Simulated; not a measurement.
# Levels of theory for PbI2 (P6_3mc)

All numbers come from a PAW code. No magnetic order and no zero-point or thermal motion.

Structure: PbI2 (started from an entry of an open crystallographic database), at its r2SCAN+rVV10 minimum. It is hexagonal, P6_3mc (No. 186); a = 4.561 Å, c = 14.130 Å in the conventional setting, 42.43 Å³ an atom. Pb is surrounded by 6 I at 3.24 Å; I is surrounded by 3 Pb at 3.24 Å.

```
Pb I
1.0
     4.56145    0.00000    0.00000
    -2.28072    3.95033    0.00000
     0.00000    0.00000   14.12968
Pb I
2 4
Direct
  0.33333 0.66667 0.00002
  0.66667 0.33333 0.50002
  0.33333 0.66667 0.36686
  0.66667 0.33333 0.86686
  0.00000 0.00000 0.63312
  0.00000 0.00000 0.13312
```

On this one geometry the levels give:
```
       level  k mesh  gap (eV)    kind  edges  least direct gap (eV)
         LDA   6×6×2      2.06  direct      Γ                   2.06
         PBE   6×6×2      2.24  direct      Γ                   2.24
     PBE+SOC   6×6×2      1.44  direct      Γ                   1.44
      r2SCAN   6×6×2      2.64  direct      Γ                   2.64
       HSE06   6×6×2      2.94  direct      Γ                   2.94
    DDH-PBE0   6×6×2      3.12  direct      Γ                   3.12
        PBE0   6×6×2      3.58  direct      Γ                   3.58
Hartree-Fock   6×6×2      8.09  direct      Γ                   8.09
```
PBE: smearing of 0.02 eV; the others have fixed occupations.
Wave cutoffs: 420 eV, 500 eV (r2SCAN).

With HSE06 the gap is 2.94 eV and direct, at Γ. Spin-orbit coupling changes the PBE gap by -0.80 eV, to 1.44 eV.

r2SCAN covers 57 % of the step from PBE to HSE06. Spin-orbit coupling moves the least or the direct gap by up to 0.80 eV, so it has to be included where a tenth of an eV counts. Among these functionals the gap stays direct.

Only the levels marked +SOC include spin-orbit coupling.

Cost: 11 timed runs behind this (inputs of 6 atoms) needed 7.5 s to 2.6 min of wall time each (median 1.7 min), on 2 threads of AMD EPYC 7R13 (Zen 3), plus one NVIDIA H100 GPU for 5 of the runs. Among them: LDA single point, 7.5 s on 2 threads; PBE band structure, 23 s on 2 threads; r2SCAN+rVV10 relaxation, 1.7 min on 2 threads; PBE0 single point, 2 min on one NVIDIA H100 GPU, with 2 threads. The times give a sense of scale, and aren't a controlled comparison. The hosts were shared with other jobs. The program was a development build.
